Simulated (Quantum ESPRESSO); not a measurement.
The system is CaC2.

```
Ca C
1.0
    -1.93430    1.93430    3.20211
     1.93430   -1.93430    3.20211
     1.93430    1.93430   -3.20211
Ca C
1 2
Cartesian
  0.0000 0.0000 0.0000
  0.0000 0.0000 2.5752
  0.0000 0.0000 3.8290
```

The cell comes from a database or a generator and needn't be the stable form of this composition.

Base run:

| Property | Result |
| --- | --- |
| Program | Quantum ESPRESSO 7.5 |
| Functional | AM05 |
| Potentials or basis | GBRV 1.5 PBE |
| Cutoff | 612 eV |
| Density cutoff | 4898 eV |
| k mesh | 8 × 8 × 8, shifted |
| Occupations | fermi-dirac, width 0.05 eV |
| Spin | no spin polarisation |

Its results: pressure 0.2 GPa; largest force 1.126 eV/Å; electronic dielectric tensor (diagonal) 3.67, 3.67, 4.70.

The run is repeated on the same cell with these changes: functional from AM05 to PBEsol; potentials or basis from GBRV 1.5 PBE to GBRV 1.5 PBEsol. What comes out?

Pressure -1.1 GPa; largest force 0.862 eV/Å; electronic dielectric tensor (diagonal) 3.69, 3.69, 4.72.

Caveats: the potentials were made for another functional, which shifts forces and pressure (some runs).

Timing: of two timed runs behind this (inputs of 3 atoms), the shorter took 10 min of wall time and the longer 11 min, on one thread of Intel Xeon at 2.5 GHz (Skylake/Cascade Lake). The hosts were shared with other jobs, which can slow a run.
